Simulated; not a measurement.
# ScS (Fm-3m): further runs

The runs below take ScS through relaxation of cell and atoms, single point, with BLYP+D3(BJ), BLYP+D4, PBE.

Everything below comes from runs of the program. Logs are shortened: lines on timing, memory, paths and dates and some standing lists are left out, and cuts for length are marked.

**1. The structure**

Symmetry: Fm-3m, No. 225, cubic system. Conventional cell: a = 5.166 Å, b = 5.166 Å, c = 5.166 Å, α = 90.00°, β = 90.00°, γ = 90.00°. Sc (site symmetry m-3m) is surrounded by 6 S at 2.58 Å. S (site symmetry m-3m) has 6 Sc at 2.58 Å as nearest neighbours.

**2. Relaxation of cell and atoms, BLYP+D3(BJ)**

Contents of input.yaml:

```yaml
crystal:
  lattice:
    - [0.0, 2.583, 2.583]
    - [2.583, 0.0, 2.583]
    - [2.583, 2.583, 0.0]
  atoms:
    - { symbol: Sc, position: [0.5, 0.5, 0.5] }
    - { symbol: S, position: [0.0, 0.0, 0.0] }
hamiltonian:
  xc: blyp
  pseudopotentials: { kind: paw }
  dispersion: d3bj
kpoints:
  mp_grid: { grid: [9, 9, 9] }
scf:
  occupations: { method: fermi_dirac, width: 0.05 }
output:
  forces: true
  stress: true
  write_density: true
  write_potential: true
  elf: true
  volumetric_format: npy
relax:
  f_tol: 0.01
  max_steps: 40
  cell: { stress_tol: 0.05 }
```

Potentials or basis: built-in PAW.

The run is started by

```bash
dft run input.yaml --threads 2 --pin off --max-ram 5632MiB --backend cpu --events-out ev --progress --plain --runs-dir out
```

Standard output:

```text
Warning: RAYON_NUM_THREADS=2 ignored (pool sized by the plan → 2); use --threads N
Engine: dft, aarch64-unknown-linux-gnu
Pseudopotentials: kind: paw
Pseudopotential: Sc, paw, valence charge 11, recommended cutoff 420 eV (normal), Sc.paw
Pseudopotential: S, paw, valence charge 6, recommended cutoff 420 eV (normal), S.paw
Functional definition: BLYP
  parameter beta = 0.0042
  parameter a = 0.04918
  parameter b = 0.132
  parameter c = 0.2533
  parameter d = 0.349
  exchange = b88_x(beta = beta)
  correlation = lyp_c(a = a, b = b, c = c, d = d)
Crystal: 2 atoms, lattice volume = 34.467 Å³
Basis set: ecut = 420 eV, 645 PW (Γ), exchange–correlation on 50×50×50 points (8 copies of the dense FFT grid, shifted against one another)
Bands: 13, of which v1, the nominal top of the filled ones, is band 9 counted from 1 (8 counted from 0)
Symmetry: 48 space group operations
Space group: Fm-3m (ITA 225), of the structure as read, at distance tolerance 3.3e-5 Å
k-points: 35 of 729
Non-local potential: Sc, projectors of the file, l = 0: 3, l = 1: 2, l = 2: 3, l = 3: 1
Non-local potential: S, projectors of the file, l = 0: 2, l = 1: 2, l = 2: 2
PAW form: soft (Blöchl's): semilocal exchange-correlation on the pseudo side does not see the compensation charge
PAW frozen core: Sc, regenerated for the run's functional, and the local potential with it (the file was generated under x = pbe(κ = 0.804, μ = 0.2195149727645171), c = pbe(β = 0.06672455060314922))
PAW frozen core: S, regenerated for the run's functional, and the local potential with it (the file was generated under x = pbe(κ = 0.804, μ = 0.2195149727645171), c = pbe(β = 0.06672455060314922))
PAW one-centre angular grid: Sc, 590 points (default); XC on 64 Gauss nodes
PAW one-centre angular grid: S, 110 points (default); XC on 64 Gauss nodes
Initial density: superposition of atomic densities (neutral atoms: chi_scale 0, normalization atom), corrected by the library's trained network
Initial wavefunctions: pseudopotential atomic-orbital guess
Functional: x = b88, c = lyp
SCF iter   1: F=—  HF=-3054.197501 eV  |F-HF|=—  |Δ(HF+E_count)|=         —  Δρ=1.01e-2  dr2=4.38e-2  ethr=1.77e-3  ⟨swp⟩=6.1  Hψ=5482  notcnv=0
automatic band count: the SCF goes on with 17 bands, as 13 were too few: the levels above may hold too much charge
preconditioner: auto → none  [metal: Δε(μ)=0.071 eV  Ē_g=11.383 eV  σ=0.050 eV  W_gap=0.33  n_scr=8 (ndim 8)  ℏωp=19.0 eV  f_vac=0.000  D(μ)=1.12/eV (n_scr^D=8)  sad-step TF]
SCF iter   2: F=—  HF=-3054.186016 eV  |F-HF|=—  |Δ(HF+E_count)|=   1.15e-2  Δρ=5.65e-3  dr2=1.52e-2  ethr=2.58e-4  ⟨swp⟩=2.0  Hψ=1074  notcnv=0  defer=70
SCF iter   3: F=—  HF=-3054.181181 eV  |F-HF|=—  |Δ(HF+E_count)|=   4.84e-3  Δρ=6.86e-4  dr2=2.28e-4  ethr=8.94e-5  ⟨swp⟩=2.0  Hψ=901  notcnv=0  defer=70
SCF iter   4: F=—  HF=-3054.181167 eV  |F-HF|=—  |Δ(HF+E_count)|=   1.38e-5  Δρ=1.24e-4  dr2=4.45e-6  ethr=1.34e-6  ⟨swp⟩=2.5  Hψ=762  notcnv=0  defer=70
SCF iter   5: F=—  HF=-3054.181178 eV  |F-HF|=—  |Δ(HF+E_count)|=   1.08e-5  Δρ=1.84e-5  dr2=1.15e-7  ethr=2.62e-8  ⟨swp⟩=2.3  Hψ=815  notcnv=0  defer=70
SCF iter   6: F=-3054.181178 eV  HF=-3054.181178 eV  |F-HF|=6.28e-10  |Δ(HF+E_count)|=   1.78e-8  Δρ=1.56e-6  dr2=6.47e-10  ethr=5.88e-10  ⟨swp⟩=7.1  Hψ=2328  notcnv=0
SCF 1 converged in 6 iterations: F = -3054.181178 eV  dr2 = 6.47e-10
relax step   1: F+E_penalty+E_count = -3054.18117759 eV  Δ(F+E_penalty+E_count) = +0.000e0 eV  max|allowed force component| = 1.913e-29 eV/Å  Δτ_max = 0.0000 Å  P = -1.458 GPa  Ω = 34.467 Å³  (6 SCF iters, dr2 threshold 1.00e-7 eV, accepted)
Crystal: 2 atoms, lattice volume = 33.960 Å³
Bands: 17, of which v1, the nominal top of the filled ones, is band 9 counted from 1 (8 counted from 0)
Initial density: handed on by an earlier stage of this run
Initial wavefunctions: those handed on with the density
iter 1 solved again at ethr=4.63e-7 eV; its pass at ethr=3.10e-3 eV (dr2=7.86e-5 eV) is discarded
SCF iter   1: F=—  HF=-3054.183398 eV  |F-HF|=—  |Δ(HF+E_count)|=         —  Δρ=4.22e-4  dr2=7.56e-5  ethr=4.63e-7  ⟨swp⟩=2.0  Hψ=3399  notcnv=0
preconditioner: auto → none  [metal: Δε(μ)=0.084 eV  Ē_g=11.460 eV  σ=0.050 eV  W_gap=0.39  n_scr=8 (ndim 8)  ℏωp=19.1 eV  f_vac=0.000  D(μ)=1.05/eV (n_scr^D=8)]
SCF iter   2: F=—  HF=-3054.183394 eV  |F-HF|=—  |Δ(HF+E_count)|=   4.29e-6  Δρ=1.80e-4  dr2=1.29e-5  ethr=4.45e-7  ⟨swp⟩=2.2  Hψ=854  notcnv=0
SCF iter   3: F=—  HF=-3054.183393 eV  |F-HF|=—  |Δ(HF+E_count)|=   9.95e-7  Δρ=2.51e-5  dr2=2.32e-7  ethr=7.58e-8  ⟨swp⟩=2.4  Hψ=755  notcnv=0
iter 4 did not close the SCF: its close was put off for the readings that it lacked (scf_convergence_deferred on its scf_iter line)
[... 18 lines left out ...]
SCF iter   6: F=-3054.183402 eV  HF=-3054.183402 eV  |F-HF|=0.00e0  |Δ(HF+E_count)|=  9.09e-13  Δρ=3.22e-9  dr2=2.24e-15  ethr=1.00e-12  ⟨swp⟩=1.0  Hψ=595  notcnv=0
SCF iter   7: F=-3054.183402 eV  HF=-3054.183402 eV  |F-HF|=9.09e-13  |Δ(HF+E_count)|=    0.00e0  Δρ=8.06e-10  dr2=7.06e-17  ethr=1.00e-12  ⟨swp⟩=2.6  Hψ=1662  notcnv=0
SCF 3 converged in 7 iterations: F = -3054.183402 eV  dr2 = 7.06e-17
relax step   3: F+E_penalty+E_count = -3054.18340155 eV  Δ(F+E_penalty+E_count) = -8.346e-6 eV  max|allowed force component| = 7.810e-29 eV/Å  Δτ_max = 0.0000 Å  P = -0.003 GPa  Ω = 33.996 Å³  energy of the carried Pulay correction = +5.307e-5 eV  (7 SCF iters, accepted)
Initial wavefunctions: pseudopotential atomic-orbital guess (no wavefunctions were taken with the density)
iter 1 solved again at ethr=2.97e-6 eV; its pass at ethr=3.10e-3 eV (dr2=5.06e-4 eV) is discarded
SCF iter   1: F=—  HF=-3054.183334 eV  |F-HF|=—  |Δ(HF+E_count)|=         —  Δρ=1.35e-5  dr2=7.26e-9  ethr=2.97e-6  ⟨swp⟩=2.4  Hψ=4203  notcnv=0
eigensolver tolerance schedule: the retry pair's looser diagonalisation over-reported the residual by 69635.22 of it (diagonalisation noise at an unbounded share of the residual, at the tolerance the schedule requests for it); recorded, not acted on — ethr = c·dr2/N_el stays at c = 1.0e-1
SCF iter   2: F=—  HF=-3054.183347 eV  |F-HF|=—  |Δ(HF+E_count)|=   1.27e-5  Δρ=7.15e-6  dr2=2.12e-9  ethr=4.27e-11  ⟨swp⟩=2.7  Hψ=1051  notcnv=0
SCF iter   3: F=—  HF=-3054.183347 eV  |F-HF|=—  |Δ(HF+E_count)|=   6.49e-9  Δρ=8.28e-7  dr2=6.95e-11  ethr=1.25e-11  ⟨swp⟩=2.0  Hψ=864  notcnv=0
iter 4 did not close the SCF: its close was put off for the readings that it lacked (scf_convergence_deferred on its scf_iter line)
SCF iter   4: F=-3054.183347 eV  HF=-3054.183347 eV  |F-HF|=1.05e-11  |Δ(HF+E_count)|=  5.05e-11  Δρ=2.69e-7  dr2=9.84e-12  ethr=1.00e-12  ⟨swp⟩=2.1  Hψ=903  notcnv=0
iter 5 did not close the SCF: its close was put off for the readings that it lacked (scf_convergence_deferred on its scf_iter line)
SCF iter   5: F=-3054.183347 eV  HF=-3054.183347 eV  |F-HF|=2.27e-12  |Δ(HF+E_count)|=  1.00e-11  Δρ=1.23e-7  dr2=2.20e-12  ethr=1.00e-12  ⟨swp⟩=1.0  Hψ=595  notcnv=0
iter 6 did not close the SCF: its close was put off for the readings that it lacked (scf_convergence_deferred on its scf_iter line)
SCF iter   6: F=-3054.183347 eV  HF=-3054.183347 eV  |F-HF|=0.00e0  |Δ(HF+E_count)|=  3.18e-12  Δρ=3.74e-8  dr2=1.87e-13  ethr=1.00e-12  ⟨swp⟩=1.0  Hψ=595  notcnv=0
iter 7 did not close the SCF: its close was put off for the readings that it lacked (scf_convergence_deferred on its scf_iter line)
SCF iter   7: F=-3054.183347 eV  HF=-3054.183347 eV  |F-HF|=4.55e-13  |Δ(HF+E_count)|=  9.09e-13  Δρ=1.27e-8  dr2=2.05e-14  ethr=1.00e-12  ⟨swp⟩=1.0  Hψ=595  notcnv=0
SCF iter   8: F=-3054.183347 eV  HF=-3054.183347 eV  |F-HF|=4.55e-13  |Δ(HF+E_count)|=  4.55e-13  Δρ=2.58e-9  dr2=7.77e-16  ethr=1.00e-12  ⟨swp⟩=2.3  Hψ=1648  notcnv=0
SCF 4 converged in 8 iterations: F = -3054.183347 eV  dr2 = 7.77e-16
relax step   4: F+E_penalty+E_count = -3054.18334702 eV  Δ(F+E_penalty+E_count) = +5.453e-5 eV  max|allowed force component| = 8.086e-29 eV/Å  Δτ_max = 0.0000 Å  P = -0.003 GPa  Ω = 33.996 Å³  stress off target by 2.95e-3 GPa  SCF on the basis re-selected at this cell (its energy is not comparable with the rows above)  (8 SCF iters)
basis re-selected at this cell: Δ(F+E_penalty+E_count) = +5.453e-5 eV, ΔP = -0.000 GPa vs the last step (what re-selecting the basis moved, of the pressure what is left beyond the Pulay correction that the steps carried, after the strain that the cell walked since its last selection, with what the two solves' SCF thresholds leave and, on support functions, any second-order correction that the steps lacked; it is no measure of the basis error at this ecutwfc). This SCF's stress stands 2.95e-3 GPa from its target on what of the cell is left free (relax.cell.stress_tol is 5.00e-2 GPa) and its largest allowed force component is 8.09e-29 eV/Å (relax.f_tol is 1.00e-2 eV/Å): within both
SCF converged after 8 iterations
Free energy (F): -3054.183347 eV
Harris-Foulkes:  -3054.183347 eV  (|F-HF|=4.55e-13)
Internal energy: -3054.174946 eV  (E = F + TS)
E sigma→0 (E₀):  -3054.179146 eV
Entropy (-TS):   -0.008401 eV (-4.201 meV/atom)
Fermi energy:    13.123761 eV
--- Per-component energies (eV) ---
  E_band       = -113.436716
  E_kinetic    = 376.677235
  E_local      = -855.854697  (includes V_loc(G=0)·N_el)
  E_nonlocal   = 112.443538
  E_hartree    = 296.206572
  E_xc         = -202.454484
  E_vxc        = -217.142811  (∫ρ·V_xc dr)
  E_paw        = -1569.932830  (= ΣΔE_a)
  E_vpaw       = -121.973138  (= ΣTr[D̂ρ^β])
  E_aug_tail   = 0.000013  (compensation charges beyond the density's cutoff)
  E_ewald      = -1209.217888
  E_disp       = -2.077719  (pairwise vdW)
  E_core_change = 0.035315  (= ΣΔE_core)
  E_smearing   = -0.008401  (= −TS)
  E_closure    = 0.000000  (closes the sum)
  Σ components = -3054.183347   (vs F -3054.183347, Δ=0.00e0)
--- Forces (eV/Å), atoms counted from 1 ---
  atom   1  Sc     0.00000000    -0.00000000    -0.00000000
  atom   2  S     -0.00000000     0.00000000    -0.00000000
  max |Σ_I F_I| component: 1.58e-28 eV/Å
--- Stress (GPa, compression-positive) ---
       -0.002954       0.000000      -0.000000
        0.000000      -0.002954       0.000000
       -0.000000      -0.000000      -0.002954
  P = ⅓ Tr σ = -0.0030 GPa (-0.030 kbar)
--- Band table (eV; the first three rows and the last of 35) ---
  k-point 0: bands = ["-37.1494", "-15.8281", "-15.8281", "-15.8281", "-2.5359", "10.0911", "10.0911", "10.0911", "12.7841", "12.7841", "12.7841", "13.2632", "13.2632", "16.1515", "22.3296", "23.4970", "23.4970"]
  k-point 1: bands = ["-37.1473", "-15.8529", "-15.8303", "-15.8303", "-2.3970", "9.3016", "9.6782", "9.6782", "12.9943", "12.9943", "13.0310", "13.8340", "13.8340", "16.7793", "21.8814", "23.2586", "23.2586"]
  k-point 2: bands = ["-37.1418", "-15.9148", "-15.8357", "-15.8357", "-2.0203", "7.8481", "8.9630", "8.9630", "13.4134", "13.4918", "13.4918", "15.0862", "15.0862", "17.8440", "21.1617", "22.3055", "22.3055"]
  k-point 34: bands = ["-37.1254", "-15.9560", "-15.9303", "-15.8930", "-1.2174", "7.0385", "7.5525", "7.8389", "13.5508", "14.2758", "15.0856", "15.3539", "15.6658", "19.9296", "20.4726", "20.8860", "22.3853"]
--- Relaxed structure (3 steps of the walk, 3 accepted, 1 SCFs on fresh bases) ---
  F+E_penalty+E_count = -3054.18334702 eV   max|allowed force component| = 8.086e-29 eV/Å   (the final SCF, on the basis selected at the relaxed cell)
  cell:  # Å, volume = 33.9964 Å³
    - [6.3692150411194866e-34, 2.571189688578158, 2.571189688578158]
    - [2.571189688578158, 5.541217085773953e-34, 2.571189688578158]
    - [2.571189688578158, 2.571189688578158, -8.279979553455335e-35]
  atoms:
    - { symbol: Sc, position: [0.49999999999999994, 0.49999999999999994, 0.49999999999999994] }
    - { symbol: S, position: [-5.4367941067547095e-36, 6.019307761051957e-36, 5.6309653248576774e-36] }
```

It took 2.8 s on 2 threads of Arm Neoverse V1, shared host; peak memory 0.32 GiB.

Results:

- Free energy: -3054.1833 eV
- Relaxed volume: 17.00 Å³/atom
- Relaxed cell: a = 3.636 Å, b = 3.636 Å, c = 3.636 Å, α = 60.00°, β = 60.00°, γ = 60.00°
- Space group after relaxing (to 0.05 Å): Fm-3m (No. 225)
- Energy gained by relaxing: 1.1 meV/atom
- Ionic steps: 4
- Pressure after relaxing: 0.0 GPa
- Band gap on the k mesh: none (metal or under the smearing width)

The path:
| step | energy change (eV) | largest force (eV/Å) | volume (Å³) |
| --- | --- | --- | --- |
| 1 | 0.0000 | 0.0000 | 34.47 |
| 2 | -0.0022 | 0.0000 | 33.96 |
| 3 | -0.0022 | 0.0000 | 34.00 |
| 4 | -0.0022 | 0.0000 | 34.00 |

Final structure:
```
Sc S
1.0
     0.00000    2.57119    2.57119
     2.57119    0.00000    2.57119
     2.57119    2.57119    0.00000
Sc S
1 1
Direct
  0.50000 0.50000 0.50000
  0.00000 0.00000 0.00000
```

Caveat: the plane-wave basis is chosen anew once the cell has moved, so the energies of steps on either side of that aren't comparable; pairwise dispersion overbinds metals, which lowers pressure and volume; the PAW data sets come from PBE, with cores solved anew for the run's functional, which leaves a small shift of forces and pressure.

(Part 1 of 2 ends here.)
